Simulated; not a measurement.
# Computed properties of Cu3SbSe4 (I-42m)

All numbers come from an electronic-structure code. Calculated for a static, non-magnetic cell.

The cell is Cu3SbSe4 (started from an entry of an open crystallographic database); cell and atoms were relaxed with r2SCAN. Space group I-42m (No. 121), tetragonal; a = 5.661 Å, c = 11.296 Å in the conventional setting, 22.63 Å³ an atom. Cu is surrounded by 4 Se at 2.41 Å; Cu is surrounded by 4 Se at 2.40 Å; Sb is surrounded by 4 Se at 2.60 Å; Se is surrounded by 3 Cu at 2.40–2.41 Å and 1 Sb at 2.60 Å.

```cif
data_structure
_symmetry_space_group_name_H-M 'I-42m'
_symmetry_Int_Tables_number 121
_cell_length_a 5.6613
_cell_length_b 5.6613
_cell_length_c 11.2958
_cell_angle_alpha 90.000
_cell_angle_beta 90.000
_cell_angle_gamma 90.000
_cell_volume 362.03
loop_
_atom_site_label
_atom_site_type_symbol
_atom_site_symmetry_multiplicity
_atom_site_Wyckoff_symbol
_atom_site_fract_x
_atom_site_fract_y
_atom_site_fract_z
_atom_site_occupancy
Cu1 Cu 2 b 0.50000 0.50000 0.00000 1
Cu2 Cu 4 d 0.00000 0.50000 0.25000 1
Sb1 Sb 2 a 0.00000 0.00000 0.00000 1
Se1 Se 8 i 0.23485 0.23485 0.36651 1
```

Gaps on the r2SCAN cell, each the least over its mesh and the special points:

| level | k mesh | gap (eV) | kind | edges | least direct gap (eV) | rough cost |
| --- | --- | --- | --- | --- | --- | --- |
| LDA | 6×6×6 | none (overlap 0.56) | – | – | – | 28 core-seconds |
| PBE | 6×6×6 | none (overlap 0.51) | – | – | – | 50 core-seconds |
| PBE+SOC | 6×6×6 | none (overlap 0.52) | – | – | – | 4 core-minutes |
| r2SCAN | 6×6×6 | none (overlap 0.43) | – | – | – | 60 core-seconds |

All runs use a smearing of 0.02 eV.
Wave cutoffs: 420 eV, 500 eV (r2SCAN).
Points off the special ones are mesh points or PBE's searched band edges, reused at the other levels. Set aside, since their points miss a band edge that the other levels read or their mesh is too coarse: PBE0.
Costs come from shared machines and give only the order; PBE's includes the band path. The runs had 4 threads of Intel(R) Xeon(R) 6975P-C (Granite Rapids), with other jobs on the host.

With r2SCAN the bands overlap by 0.43 eV (counted from 1, band 68 peaks at Γ and band 69 bottoms out at X): no gap. PBE+SOC gives no gap: the lowest nominally empty band dips 0.52 eV below the top of the last filled one (its bottom at X–P (0.40 of the way from X), the top at Γ), so the cell is a metal or semimetal at this level.

No level opens a gap, but no hybrid is among them, and semilocal functionals can close a real gap.

Only the levels marked +SOC include spin-orbit coupling.
